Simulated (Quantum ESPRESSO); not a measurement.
The system is CuO (Tenorite).

```xyz
4
Lattice="2.3447 -1.7134 0.0000 2.3447 1.7134 0.0000 -0.8606 0.0000 5.0594" Properties=species:S:1:pos:R:3 pbc="T T T"
Cu    0.7420   -0.8457    2.5297
Cu    1.1723    0.8457    0.0000
O     1.6421    0.2841    3.8133
O     2.0724   -0.2841    1.2836
```

```yaml
Program: Quantum ESPRESSO 7.5
Task: single point
Functional: PBE
Potentials_or_basis: SSSP 1.3 efficiency PBE
Cutoff: 748 eV
Density_cutoff: 5987 eV
k_mesh: 10 × 10 × 5
Occupations: fermi-dirac, width 0.05 eV
Spin: no spin polarisation
```

On this cell: pressure 5.4 GPa; largest force 0.775 eV/Å; band gap on the k mesh none (metal or under the smearing width).

The same run follows on a disturbed copy (atoms moved at random, drawn with an rms of 0.05 Å):

```
CELL_PARAMETERS angstrom
2.34465 -1.71340 0.00000
2.34465 1.71340 0.00000
-0.86055 0.00000 5.05944
ATOMIC_POSITIONS crystal
Cu 0.50570 0.99000 0.49524
Cu 0.01154 0.50101 0.99728
O 0.40012 0.57752 0.76099
O 0.57635 0.41408 0.25814
```

Task: What does the disturbed cell give?

Result: The energy (extrapolated to zero smearing) moves by +19.8 meV/atom; pressure 6.3 GPa; largest force 1.607 eV/Å; band gap on the k mesh none (metal or under the smearing width).

Forces in eV/Å, atoms in the order of the input:
```
Cu  -0.215  0.231  0.896
Cu  -1.144  0.532  0.828
O    0.928 -0.751 -1.075
O    0.431 -0.012 -0.648
```

Stress tensor (GPa, compression positive):
```
 6.79 -0.03 -2.83
-0.03  6.49  0.77
-2.83  0.77  5.59
```

Caveats: the run has no spin polarisation; semilocal functionals often make such compounds metallic where correlation or magnetic order opens a gap, which also shifts bond lengths.

Run times: of two timed runs behind this (PBE single point; inputs of 4 atoms), the shorter took 1.9 min of wall time and the longer 3.2 min, on 2 MPI ranks of AMD EPYC (Zen 3). Launch command of the longer: `OMP_NUM_THREADS=1 mpirun -n 2 pw.x -nk 2 -in pw.in > pw.out`. The hosts were shared with other jobs, which can slow a run.
